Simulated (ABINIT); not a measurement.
Write the native input for ABINIT 10.8.3 (patched build) that does the following.

```yaml
Task: band structure
Functional: LDA-Teter
Potentials_or_basis: JTH PAW LDA v2.0
Cutoff: 626 eV
k_mesh: 7 × 7 × 7
Occupations: fermi-dirac, width 0.05 eV
Spin: no spin polarisation
Fine-grid_cutoff: 1224.51 eV
```

Crystal: ScF3.

```xyz
4
Lattice="4.0125 0.0000 0.0000 0.0000 4.0125 0.0000 0.0000 0.0000 4.0125" Properties=species:S:1:pos:R:3 pbc="T T T"
Sc    0.0000    0.0000    0.0000
F     0.0000    0.0000    2.0062
F     0.0000    2.0062    0.0000
F     2.0062    0.0000    0.0000
```

One way to write it, as run:

run.abi

```
# Datasets: ground state, then fixed potential
ndtset 2

# Pseudopotentials
pp_dirpath "./"
pseudos "Sc.LDA_PW-JTH.xml, F.LDA_PW-JTH.xml"

# Structure
acell 7.5824315888 7.5824315888 7.5824315888
rprim
     1.0000000000     0.0000000000     0.0000000000
     0.0000000000     1.0000000000     0.0000000000
     0.0000000000     0.0000000000     1.0000000000
ntypat 2
znucl 21 9
natom 4
typat 1 2 2 2
xcart
     0.0000000000     0.0000000000     0.0000000000
     0.0000000000     0.0000000000     3.7912157944
     0.0000000000     3.7912157944     0.0000000000
     3.7912157944     0.0000000000     0.0000000000

# Plane-wave basis
ecut 23.0
pawecutdg 45.0

# Exchange and correlation
ixc 1

# Bands and occupations
occopt 3
tsmear 0.05 eV

# SCF cycle
nstep 100

# Output
iomode 3
prtwf 0
prteig 0
prtebands 0
prtden1 1

# Dataset 1
kptopt1 1
ngkpt1 7 7 7
nshiftk1 1
shiftk1 0.0 0.0 0.0
nband1 20
tolvrs1 1.0e-9

# Dataset 2: bands along G-X-M-G-R-X
iscf2 -2
getden2 1
nband2 24
nbdbuf2 2
tolwfr2 1.0e-12
kptopt2 -5
ndivsm2 5
prteig2 1
kptbounds2
     0.0000000000     0.0000000000     0.0000000000
     0.0000000000     0.5000000000     0.0000000000
     0.5000000000     0.5000000000     0.0000000000
     0.0000000000     0.0000000000     0.0000000000
     0.5000000000     0.5000000000     0.5000000000
     0.0000000000     0.5000000000     0.0000000000
```

Potentials or basis: JTH PAW LDA v2.0.

Command:

```console
$ abinit run.abi > log 2>&1
```

Results of the run:

```
Pressure                : -2.9 GPa
Band gap on the k mesh  : 6.23 eV, indirect (least direct gap 6.75 eV)
Band gap along the path : 6.20 eV, indirect (least direct gap 6.75 eV)
```

Caveat: the atomic spheres overlap.

It took 47 s on 1 thread of AMD EPYC 9R45 (Zen 5), with other jobs on the host, peak memory 0.11 GiB.
